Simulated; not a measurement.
Hf (P6_3/mmc)

All numbers below come from an electronic-structure code, DFT PBE, scalar-relativistic, plane waves, PAW.

Settings: cutoff 420 eV, Γ-centred mesh 18×18×8 on the computed 2-atom cell, Gaussian smearing of 0.10 eV; no spin polarisation.

The structure is relaxed at this level of theory with its symmetry kept.

Symmetry: P6_3/mmc, No. 194, hexagonal system. The conventional cell has a = 3.204 Å, b = 3.204 Å, c = 5.069 Å, α = 90.00°, β = 90.00°, γ = 120.00°. Around Hf (site symmetry -6m2) lie 12 Hf at 3.14 to 3.20 Å.

| Quantity | Value |
| --- | --- |
| Volume per atom | 22.53 Å³ |
| Formation energy from the elements' standard states (uncorrected) | -0.001 eV/atom |
| Kohn–Sham band gap | none (metal) |
| Density of states at the Fermi level | 1.37 states/eV per cell |
| Löwdin character within 0.5 eV of the Fermi level | Hf 5d 89 %, unprojected 6 % |
| Bulk modulus | 107 GPa |
| Its pressure derivative | 3.5 |
| Bader charges (e) | Hf (2 in the cell) 0.00 |

Spin-orbit coupling is left out, which matters for the bands of heavy elements.

Run times: 10 of the runs behind this (inputs of 2 atoms) took 16 to 33 s of wall time each (median 18 s), on one thread of Arm Neoverse V2 (where recorded). Some hosts were shared with other jobs. The program was a development build.
